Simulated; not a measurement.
# C: the effect of functional

The system is C.

```xyz
2
Lattice="2.1273 -1.2283 0.0000 2.1273 1.2283 0.0000 -1.3791 0.0000 3.5028" Properties=species:S:1:pos:R:3 pbc="T T T"
C    -0.6699    0.0000    3.5025
C     3.5455    0.0000    0.0003
```

This is a stacking variant of graphite.

Alike in all runs:

| Item | Value |
| --- | --- |
| Program | unnamed code |
| Task | band structure |
| Potentials or basis | all-electron LAPW, scalar-relativistic |
| Basis error allowed | 0.001 eV/atom |
| k mesh | 13 × 13 × 8 |
| Occupations | fermi-dirac, width 0.05 eV |
| Spin | no spin polarisation |

```tsv
functional	cutoff	pressure (GPa)
PBE	528 eV (chosen from the basis error)	3.7
LDA	532 eV (chosen from the basis error)	-4.1
PBEsol	529 eV (chosen from the basis error)	0.9
r2SCAN	528 eV (chosen from the basis error)	?
```

What does the run with functional r2SCAN give?

Pressure -0.4 GPa.

Caveats: this functional lacks dispersion, which binds the layers, so the pressure and a relaxed spacing across them are unreliable (some runs).

Wall time of the runs with 2 atoms in the input: LDA band structure, 83 s; PBEsol band structure, 84 s; PBE band structure, 84 s; r2SCAN band structure, 88 s. They ran on one thread of Intel Xeon at 2.5 GHz (Skylake/Cascade Lake). This isn't a like-for-like benchmark. The hosts were shared, and the program was a development build.
